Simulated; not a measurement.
The system is ZrSeS.

```
Zr Se S
1.0
     3.75002    0.00000    0.00000
    -1.87501    3.24762    0.00000
     0.00000    0.00000    6.23482
Zr Se S
1 1 1
Cartesian
  0.0000 0.0000 0.0780
  1.8750 1.0825 4.6972
  0.0000 2.1651 1.4596
```

The cell comes from a database or a generator and needn't be the stable form of this composition.

- Program: an electronic-structure code
- Task: single point
- Functional: PBEsol
- Potentials or basis: all-electron LAPW, scalar-relativistic
- Cutoff: 231 eV (chosen from the basis error)
- Basis error allowed: 0.001 eV/atom
- k mesh: 8 × 8 × 5
- Occupations: fermi-dirac, width 0.05 eV
- Spin: no spin polarisation

On this cell: pressure -2.4 GPa; largest force 0.176 eV/Å; band gap on the k mesh 0.65 eV, indirect (least direct gap 1.22 eV).

The same run follows on a disturbed copy (atoms moved at random, drawn with an rms of 0.05 Å):

```
Zr Se S
1.0
     3.75002    0.00000    0.00000
    -1.87501    3.24762    0.00000
     0.00000    0.00000    6.23482
Zr Se S
1 1 1
Direct
  0.99001 0.97891 0.01503
  0.66344 0.33596 0.75687
  0.34047 0.66314 0.23098
```

Question: What does the disturbed cell give?

Answer: The energy moves by +3.5 meV/atom; pressure -1.3 GPa; largest force 0.277 eV/Å; band gap on the k mesh 0.68 eV, indirect (least direct gap 1.24 eV).

Forces on the atoms (eV/Å):
```
Zr   0.091  0.210 -0.084
Se   0.132 -0.136 -0.062
S   -0.223 -0.074  0.147
```

Stress tensor (GPa, compression positive):
```
-2.01  0.39 -1.07
 0.39 -2.09  0.24
-1.07  0.24  0.13
```

Caveats: an odd mesh through Γ misses points on the zone boundary, where band edges often lie; this functional lacks dispersion, which binds the layers, so the pressure and a relaxed spacing across them are unreliable (some runs).

The runs don't all hold the same shells in valence.

Run times: of two timed runs behind this (PBEsol single point; inputs of 3 atoms), the shorter took 20 s of wall time and the longer 83 s, on 2 threads of Arm Neoverse V2. Launch command: `dft run input.yaml --threads 2 --pin off --max-ram 8192MiB --backend cpu --events-out ev --progress --plain --runs-dir out`. The hosts were shared, and the program was a development build.
